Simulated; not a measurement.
Sr2CdPt2: computed DOS

```xyz
5
Lattice="-2.2798 2.9676 4.5937 2.2798 -2.9676 4.5937 2.2798 2.9676 -4.5937" Properties=species:S:1:pos:R:3 pbc="T T T"
Sr    0.0000    2.9676    1.8370
Sr    2.2798    0.0000    2.7567
Cd    0.0000    0.0000    0.0000
Pt    0.0000    1.3671    4.5937
Pt    2.2798    1.6005    0.0000
```

The structure is an experimental refinement, used without relaxation.

No spin–orbit coupling, which matters for the heavy atoms here.

These are results of DFT, PBE, all-electron LAPW, scalar-relativistic, not measurements.

Sampling and basis: a Γ-centred 6×8×9 k mesh, Fermi–Dirac smearing of 0.08 eV, basis error target 1 meV/atom, no spin polarisation; this mesh doesn't keep the crystal's whole symmetry, which leaves small spurious terms.

States per eV and cell, averaged over 0.4 eV, from -9.0 to 5.6 eV, with energies (bin centres) from the Fermi level; empty bins are left out. The partial columns, the largest 4 alone, are projections on Löwdin-orthogonalised atomic shells (those that the program's projection atoms carry: the occupied ones and, for some elements, an empty d or f shell; other empty shells have no column), summed over atoms of an element. Weights on diffuse s and p shells depend on that basis and aren't pure angular character.

```csv
E (eV),total,Pt 5d,Cd 4d,Pt 6s,Sr 5s
-8.9,9.87,0.20,9.49,0.15,0.00
-8.5,15.13,0.16,14.89,0.00,0.04
-6.9,0.02,0.00,0.00,0.01,0.01
-6.5,0.38,0.01,0.01,0.12,0.12
-6.1,0.78,0.04,0.02,0.27,0.18
-5.7,1.65,0.16,0.04,0.60,0.20
-5.3,1.36,0.24,0.02,0.52,0.11
-4.9,0.97,0.27,0.01,0.19,0.06
-4.5,1.43,0.68,0.01,0.28,0.09
-4.1,3.19,1.56,0.02,0.93,0.27
-3.7,3.09,2.50,0.03,0.27,0.16
-3.3,10.73,8.83,0.07,0.75,0.65
-2.9,10.59,8.83,0.05,0.91,0.28
-2.5,12.91,11.58,0.07,0.58,0.17
-2.1,5.90,4.97,0.08,0.29,0.21
-1.7,4.63,3.88,0.04,0.19,0.19
-1.3,2.40,1.59,0.02,0.18,0.22
-0.9,1.68,0.64,0.01,0.19,0.44
-0.5,1.69,0.49,0.01,0.20,0.49
-0.1,2.41,0.46,0.01,0.24,0.81
0.3,2.02,0.29,0.01,0.17,0.50
0.7,3.17,0.35,0.01,0.22,0.54
1.1,2.99,0.36,0.01,0.27,0.33
1.5,4.25,0.22,0.00,0.14,0.29
1.9,3.76,0.22,0.01,0.19,0.17
2.3,3.18,0.17,0.00,0.13,0.12
2.7,3.80,0.17,0.01,0.09,0.11
3.1,2.90,0.12,0.00,0.04,0.06
3.5,2.37,0.08,0.00,0.03,0.03
3.9,0.75,0.02,0.00,0.00,0.00
4.3,2.47,0.05,0.00,0.06,0.05
4.7,4.46,0.08,0.00,0.09,0.11
5.1,4.68,0.07,0.00,0.13,0.16
5.5,4.78,0.08,0.00,0.13,0.19
```

Task: Where is the centre of the filled Pt 5d states between -14 eV and the top of the filled states?

Result: -2.76 eV from the Fermi level.

The run behind this (5 atoms in its input) took 6.1 min (wall time) on 2 threads (processor not recorded). The program was a development build.
